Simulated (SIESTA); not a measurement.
SrC2 under changes of volume

One of the cells (19.089 Å³/atom); the others are scaled copies at fixed shape and fractional positions:

```
Sr C
1.0
    -2.05715    2.05715    3.38300
     2.05715   -2.05715    3.38300
     2.05715    2.05715   -3.38300
Sr C
1 2
Direct
  0.00000 0.00000 0.00000
  0.58800 0.58800 0.00000
  0.41200 0.41200 0.00000
```

```yaml
Program: SIESTA 5.4.2
Functional: LDA
Potentials_or_basis: PseudoDojo 0.4 standard (LDA files)
Basis: DZP (energy shift 0.003 Ry; two zetas on semicore shells; d shell added on Sr)
Grid_cutoff: 500 Ry
Energy_shift: 0.003 Ry
k_mesh: 9 × 9 × 9
Occupations: fermi-dirac, width 0.05 eV
Spin: no spin polarisation
```

```csv
volume (Å³/atom),energy over the lowest point (meV/atom),pressure (GPa),gap on the mesh (eV),largest force (eV/Å)
17.943,?,?,?,?
18.325,72.23,11.1,1.79,12.080
18.707,48.44,8.9,1.82,11.039
19.089,29.78,6.8,1.84,10.055
19.470,15.76,5.0,1.87,9.123
19.852,5.95,3.3,1.90,8.238
20.234,0.00,1.7,1.92,7.402
```

Problem. What does the run at 17.943 Å³/atom give?

Solution. Energy over the lowest point 101.59 meV/atom; pressure 13.6 GPa; gap on the mesh 1.75 eV; largest force 13.182 eV/Å.

Worked out: A Birch-Murnaghan fit of order 3 (a polynomial in V^(-2/3)) to the other rows has its minimum at 20.71 Å³/atom, just outside them, with B0 = V·E''(V) = 71 GPa and B' = 3.9 at fixed shape and positions, which overstates the stiffness. It gives 101.61 meV/atom at 17.943 Å³/atom, against the run's 101.59, and -dE/dV = 13.6 GPa, against 13.6. A straight line through the other rows of the gap, of slope 1.33 eV per unit of ln V, extrapolates to 1.76 eV, against the run's 1.75.

Energies are extrapolated to zero smearing.

Caveats: an odd mesh through Γ misses points on the zone boundary, where band edges often lie; the basis of atomic orbitals isn't converged, which shifts pressures, moduli and gaps; forces of over 1 eV/Å show positions far from the minimum, so gaps and moduli don't describe the material at rest. Spin-orbit coupling on Sr is left out.

Time and hardware: 7 timed runs behind this (LDA single point; inputs of 3 atoms) took 89 s to 1.9 min of wall time each (median 99 s), on one thread of Intel Xeon at 2.5 GHz (Skylake/Cascade Lake). Launch command of the longest: `siesta < SrC2.fdf > SrC2.out 2>&1`. The hosts were shared with other jobs, which can slow a run.
